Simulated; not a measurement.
Trial inputs on NbAs

The reference input for the program (plane-wave DFT with PAW):

```yaml
crystal:
  lattice:
    - [-1.72585, 1.72585, 5.84]
    - [1.72585, -1.72585, 5.84]
    - [1.72585, 1.72585, -5.84]
  atoms:
    - { symbol: Nb, position: [0.75, 0.75, 0.0] }
    - { symbol: Nb, position: [0.5, 0.0, 0.5] }
    - { symbol: As, position: [0.166, 0.166, 0.0] }
    - { symbol: As, position: [0.916, 0.416, 0.5] }
basis:
  ecutwfc: 420
kpoints:
  mp_grid: { grid: [6, 6, 6] }
hamiltonian:
  xc: pbe
scf:
  occupations: { method: gaussian, width: 0.1 }
output:
  forces: true
  stress: true
  eigenvalues: true
```

Command:

```bash
dft run input.yaml --threads 1 --pin off --max-ram 1331MiB --backend cpu --events-out ev --progress --plain --runs-dir out
```

The run converges in 7 SCF iterations on 30 irreducible k-points: pressure 3.42 GPa, largest force 0.291 eV/Å.

These settings were drawn at random to show what each does; none of the numbers is a converged property of the crystal. Each trial's input is given as a difference from the reference's; energies are extrapolated to zero smearing where there is one, and pressure is positive in compression. Charged cells sit in a uniform background, and their pressures hang on that convention.

Problem. Trial 1:

```diff
 basis:
-  ecutwfc: 420
+  precision: f64
 kpoints:
-  mp_grid: { grid: [6, 6, 6] }
+  mp_grid: { grid: [4, 4, 4] }
 scf:
-  occupations: { method: gaussian, width: 0.1 }
+  occupations: { method: explicit }
+  max_iter: 76
```

What does the program give?

Solution. The program refuses the input:

```text
Error: invalid value for `scf.occupations.values`: required for method: explicit
```

Next try, with these keys changed back:

```diff
 scf:
-  occupations: { method: explicit }
+  occupations: { method: gaussian, width: 0.1 }
```

The run converges in 7 SCF iterations on 13 irreducible k-points: energy 30.7 meV per atom above the reference, pressure 3.75 GPa, largest force 0.285 eV/Å, no gap.

Problem. Trial 2:

```diff
 scf:
-  occupations: { method: gaussian, width: 0.1 }
+  occupations: { method: tetrahedron }
```

How does this run end?

Solution. The run converges in 7 SCF iterations on 30 irreducible k-points: energy 0.09 meV per atom above the reference, pressure 3.38 GPa, largest force 0.282 eV/Å, gap on the sampled k-points 0.04 eV. It warns that the printed bands weren't solved further after the SCF; that forces and stress under tetrahedra may miss the energy's slope.

Problem. Trial 3:

```diff
 basis:
-  ecutwfc: 420
+  ecutwfc: "33 Ry"
 kpoints:
-  mp_grid: { grid: [6, 6, 6] }
+  mp_grid: { grid: [1, 6, 3] }
+  band_path: { path: [[0, 0, 0], [0.5, 0, 0], [0.5, 0.5, 0.5]], npoints: 4 }
 scf:
-  occupations: { method: gaussian, width: 0.1 }
+  occupations: { method: cold, width: "0.02 Ry" }
+  mixing: { algorithm: broyden, beta: 0.22 }
+  initial_density: { chi_scale: 0, normalization: atom }
+  max_iter: 95
```

What happens?

Solution. The run converges in 12 SCF iterations on 10 irreducible k-points: energy 62.2 meV per atom above the reference, pressure 4.23 GPa, largest force 0.491 eV/Å. It warns that the mesh lowers the symmetry.

Problem. Trial 4:

```diff
 kpoints:
-  mp_grid: { grid: [6, 6, 6] }
+  mp_grid: { grid: [7, 4, 1] }
 hamiltonian:
+  hubbard:
+    sites: [{ species: Nb, l: d, u: 4.3, j: 0.52 }]
+    projectors: ortho-atomic
 scf:
+  lower_state_search: "off"
```

What happens?

Solution. The run converges in 10 SCF iterations on 15 irreducible k-points: pressure 5.61 GPa, largest force 0.515 eV/Å, gap on the sampled k-points 0.40 eV. It warns that the mesh lowers the symmetry. Under a U the state reached may not be the lowest.

Problem. Trial 5:

```diff
-basis:
-  ecutwfc: 420
+basis: {}
 kpoints:
-  mp_grid: { grid: [6, 6, 6] }
+  mp_grid: { grid: [2, 2, 2] }
 scf:
+  max_iter: 30
+  convergence: { dr2_threshold: "1e-9 eV" }
```

What does the program give?

Solution. The run converges in 9 SCF iterations on 4 irreducible k-points: energy 238 meV per atom above the reference, pressure 6.50 GPa, largest force 0.062 eV/Å. It warns that the SCF threshold is loose for the stress.

Problem. Trial 6:

```diff
 basis:
-  ecutwfc: 420
+  ecutwfc: "14 Ha"
 hamiltonian:
-  xc: pbe
+  xc: blyp
 scf:
+  max_iter: 92
+md:
+  n_steps: 4
+  timestep: 1.0
+  ensemble: nvt_langevin
```

What happens?

Solution. The program refuses the input:

```text
Error: invalid value for `md.temperature`: is required — the nvt_* ensembles, npt_langevin and the maxwell_boltzmann velocity draw need a target temperature in K
```

Next try, with these keys changed back:

```diff
-md:
-  n_steps: 4
-  timestep: 1.0
-  ensemble: nvt_langevin
```

The run converges in 7 SCF iterations on 30 irreducible k-points: pressure 11.57 GPa, largest force 0.289 eV/Å, no gap. It warns that the cutoff lies under the recommended one, 420 eV for these potentials. Forces of BLYP on these PAW sets can be off by 10 %.

Problem. Trial 7:

```diff
 scf:
-  occupations: { method: gaussian, width: 0.1 }
+  occupations: { method: methfessel_paxton, width: 0.032 }
```

What happens?

Solution. The run converges in 6 SCF iterations on 30 irreducible k-points: energy 0.13 meV per atom above the reference, pressure 3.38 GPa, largest force 0.285 eV/Å, gap on the sampled k-points 0.04 eV.

Problem. Trial 8:

```diff
-basis:
-  ecutwfc: 420
+basis: {}
 kpoints:
-  mp_grid: { grid: [6, 6, 6] }
+  mp_grid: { kspacing: 1.1 }
 hamiltonian:
+  hubbard: { sites: [{ species: Nb, l: d, u: 4.5, j: 1.0 }] }
+  pseudopotentials: { kind: nc }
 scf:
+  max_iter: 60
 output:
-  forces: true
-  stress: true
+  forces: false
+  stress: false
+  dos: {}
```

How does this run end?

Solution. The run converges in 8 SCF iterations on 6 irreducible k-points: at 1143 eV, the cutoff that these potentials take when none is typed, gap on the sampled k-points 0.37 eV.

Problem. Trial 9:

```diff
 basis:
+  ecutrho_ratio: 3
 scf:
-  occupations: { method: gaussian, width: 0.1 }
+  occupations: { method: gaussian, width: 0.096 }
```

What happens?

Solution. The run converges in 7 SCF iterations on 30 irreducible k-points: energy 0.01 meV per atom above the reference, pressure 3.42 GPa, largest force 0.292 eV/Å. It warns that the density cutoff lies under the recommended one.

Problem. Trial 10:

```diff
 crystal:
   atoms:
-    - { symbol: Nb, position: [0.75, 0.75, 0.0] }
-    - { symbol: Nb, position: [0.5, 0.0, 0.5] }
+    - { symbol: Nb, position: [0.75, 0.75, 0.0], spin: 0.5 }
+    - { symbol: Nb, position: [0.5, 0.0, 0.5], spin: 0.5 }
+total_charge: -0.5
 kpoints:
-  mp_grid: { grid: [6, 6, 6] }
+  mp_grid: { kspacing: 1.3 }
+  band_path: { path: [[0, 0, 0], [0.5, 0, 0], [0.5, 0.5, 0.5]], npoints: 8 }
 scf:
+  lower_state_search: "off"
+  max_iter: 100
 output:
+  populations: true
+magnetization:
+  spin_polarized: true
+  magnetic_field: 100
```

What does the program give?

Solution. The run converges in 12 SCF iterations on 4 irreducible k-points: pressure 2.22 GPa (with the neutralising background of the charged cell), largest force 0.166 eV/Å, no gap, cell moment 0.48 μB (in the typed magnetic field).

Problem. Trial 11:

```diff
 kpoints:
-  mp_grid: { grid: [6, 6, 6] }
+  mp_grid: { kspacing: 0.59 }
 output:
-  stress: true
+  stress: false
```

What does the program give?

Solution. The run converges in 7 SCF iterations on 18 irreducible k-points: energy 6.44 meV per atom above the reference, largest force 0.291 eV/Å, no gap.

Problem. Trial 12:

```diff
 kpoints:
-  mp_grid: { grid: [6, 6, 6] }
+  mp_grid: { grid: [2, 2, 2] }
 hamiltonian:
-  xc: pbe
+  xc: lda
 scf:
-  occupations: { method: gaussian, width: 0.1 }
+  occupations: { method: fermi_dirac, width: 0.025 }
+  max_iter: 300
```

What happens?

Solution. The run converges in 8 SCF iterations on 4 irreducible k-points: pressure -2.33 GPa, largest force 0.064 eV/Å.

Wall time of the runs with 4 atoms in the input, where recorded: LDA single point, 2.3 s; PBE+U single point (2 runs), 7.9 to 8.8 s each; PBE single point (9 runs), 3 to 11 s each; BLYP single point, 10 s. They ran on one thread (processor not recorded). Each time covers all that its run computed. The program was a development build.
